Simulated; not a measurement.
# Rb2MnTe2: the cost of one run

Program: an electronic-structure code. Level of theory: DFT, PAW plane waves, r2scan. These are calculated values, not measurements.

**1. The starting structure**

The structure is orthorhombic, space group Ibam (No. 72). The conventional cell has a = 7.667 Å, b = 14.571 Å, c = 6.996 Å, α = 90.00°, β = 90.00°, γ = 90.00°. Rb (site symmetry m) has 6 Te at 3.64 to 4.05 Å and 2 Mn at 3.73 Å in its first shell of neighbours. Mn (site symmetry 222) is surrounded by 4 Te at 2.76 Å. Te (site symmetry m) is surrounded by 2 Mn at 2.76 Å and 6 Rb at 3.64 to 4.05 Å.

As a file:

```xyz
10
Lattice="-3.8335 7.2855 3.4980 3.8335 -7.2855 3.4980 3.8335 7.2855 -3.4980" Properties=species:S:1:pos:R:3 pbc="T T T"
Rb    2.5270    2.1143    0.0000
Rb    1.3065    5.1712    3.4980
Rb    2.5270   -2.1143    3.4980
Rb    1.3065    9.3998    0.0000
Mn    0.0000    0.0000    1.7490
Mn    0.0000    0.0000    5.2470
Te   -2.3522    5.7526    3.4980
Te    6.1857    1.5329    0.0000
Te    1.4813    1.5329    3.4980
Te    2.3522    5.7526    0.0000
```

**2. A run**

File input.yaml:

```yaml
crystal:
  lattice:
    - [-3.8335, 7.2855, 3.498]
    - [3.8335, -7.2855, 3.498]
    - [3.8335, 7.2855, -3.498]
  atoms:
    - { symbol: Rb, position: [0.1451, 0.3296, 0.4747] }
    - { symbol: Rb, position: [0.8549, 0.6704, 0.5253] }
    - { symbol: Rb, position: [0.3549, 0.8296, 0.1845] }
    - { symbol: Rb, position: [0.6451, 0.1704, 0.8155] }
    - { symbol: Mn, position: [0.25, 0.25, 0.0], spin: 4.5 }
    - { symbol: Mn, position: [0.75, 0.75, 0.0], spin: 4.5 }
    - { symbol: Te, position: [0.8948, 0.1932, 0.088] }
    - { symbol: Te, position: [0.1052, 0.8068, 0.912] }
    - { symbol: Te, position: [0.6052, 0.6932, 0.2984] }
    - { symbol: Te, position: [0.3948, 0.3068, 0.7016] }
  symmetry: { tolerance: 0.0003 }
hamiltonian:
  xc: r2scan
  pseudopotentials: { kind: paw, paw: { folder: soft_1 } }
basis:
  ecutwfc: 500
magnetization:
  spin_polarized: true
scf:
  occupations: { method: fermi_dirac, width: 0.05 }
kpoints:
  mp_grid: { grid: [4, 4, 4], shift: [0, 0, 0] }
output:
  forces: true
  stress: true
  eigenvalues: true
  write_density: true
  write_potential: true
  elf: true
  volumetric_format: npy
```

Command:

```
> dft run input.yaml --threads 4 --pin off --max-ram 10240MiB --backend cpu --events-out ev --progress --plain --runs-dir out
```

Q: Estimate wall time and peak memory on 4 threads of AMD EPYC 9R45 (Zen 5), shared host.

About 26 s, with a peak of 3.3 GiB.
